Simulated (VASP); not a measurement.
YbAl3: band structure with AM05

The system is YbAl3.

```
Yb Al
1.0
     4.29210    0.00000    0.00000
     0.00000    4.29210    0.00000
     0.00000    0.00000    4.29210
Yb Al
1 3
Direct
  0.00000 0.00000 0.00000
  0.50000 0.00000 0.50000
  0.50000 0.50000 0.00000
  0.00000 0.50000 0.50000
```

The cell comes from a database or a generator and needn't be the stable form of this composition.

```yaml
Program: VASP 6.6.1
Task: band structure
Functional: AM05
Potentials_or_basis: VASP PAW PBE potentials, release 64 (Yb, Al)
Cutoff: 520 eV
k_mesh: 6 × 6 × 6
Occupations: fermi-dirac, width 0.05 eV
Spin: collinear spin, ferromagnetic start
Starting_moments: "[1.0, 0.0, 0.0, 0.0] μB"
Further_INCAR_settings: ALGO = Normal; EDIFF = 1e-06; NBANDS = 28
```

| Quantity | Value |
| --- | --- |
| Pressure | -4.6 GPa |
| Band gap along the path | none (metal or under the smearing width) |
| Net moment | 0.00 μB per cell |
| Valence electrons inside the program's atomic spheres | Yb 22.26; Al 0.76 |

Levels at the corners of the path, in eV from the Fermi level:
Spin up:
```tsv
point	band 12	band 13	band 14	band 15	band 16	band 17	band 18	band 19	band 20	band 21
Γ	-0.44	-0.44	-0.37	-0.17	-0.17	-0.17	1.63	2.82	2.82	2.82
X	-0.46	-0.43	-0.38	-0.35	-0.35	0.82	1.71	1.71	2.01	3.41
X	-0.46	-0.43	-0.38	-0.35	-0.35	0.82	1.71	1.71	2.01	3.41
M	-0.37	-0.37	-0.37	-0.34	0.16	0.16	1.61	1.94	3.53	3.53
M	-0.37	-0.37	-0.37	-0.34	0.16	0.16	1.61	1.94	3.53	3.53
Γ	-0.44	-0.44	-0.37	-0.17	-0.17	-0.17	1.63	2.82	2.82	2.82
Γ	-0.44	-0.44	-0.37	-0.17	-0.17	-0.17	1.63	2.82	2.82	2.82
R	-0.38	-0.38	-0.38	-0.35	-0.35	-0.35	-0.31	1.15	5.24	5.24
R	-0.38	-0.38	-0.38	-0.35	-0.35	-0.35	-0.31	1.15	5.24	5.24
X	-0.46	-0.43	-0.38	-0.35	-0.35	0.82	1.71	1.71	2.01	3.41
M	-0.37	-0.37	-0.37	-0.34	0.16	0.16	1.61	1.94	3.53	3.53
R	-0.38	-0.38	-0.38	-0.35	-0.35	-0.35	-0.31	1.15	5.24	5.24
```
Spin down:
```csv
point,band 14,band 15,band 16,band 17,band 18,band 19
Γ,-0.37,-0.17,-0.17,-0.17,1.63,2.82
X,-0.38,-0.35,-0.35,0.82,1.71,1.71
X,-0.38,-0.35,-0.35,0.82,1.71,1.71
M,-0.37,-0.34,0.16,0.16,1.61,1.94
M,-0.37,-0.34,0.16,0.16,1.61,1.94
Γ,-0.37,-0.17,-0.17,-0.17,1.63,2.82
Γ,-0.37,-0.17,-0.17,-0.17,1.63,2.82
R,-0.38,-0.35,-0.35,-0.35,-0.31,1.15
R,-0.38,-0.35,-0.35,-0.35,-0.31,1.15
X,-0.38,-0.35,-0.35,0.82,1.71,1.71
M,-0.37,-0.34,0.16,0.16,1.61,1.94
R,-0.38,-0.35,-0.35,-0.35,-0.31,1.15
```

Wall time 3.2 min on 1 thread of Intel(R) Xeon(R) Platinum 8488C (Sapphire Rapids), with other jobs on the host, peak memory 0.29 GiB.

Caveat: the PAW data sets were made with another functional, which shifts forces and pressure a little; spin-orbit coupling is left out, which moves the levels of the heavy elements; without U or exact exchange the f levels are misplaced, which can close gaps and shift moments and volumes. The state reached can hang on the start; a lower one may exist.
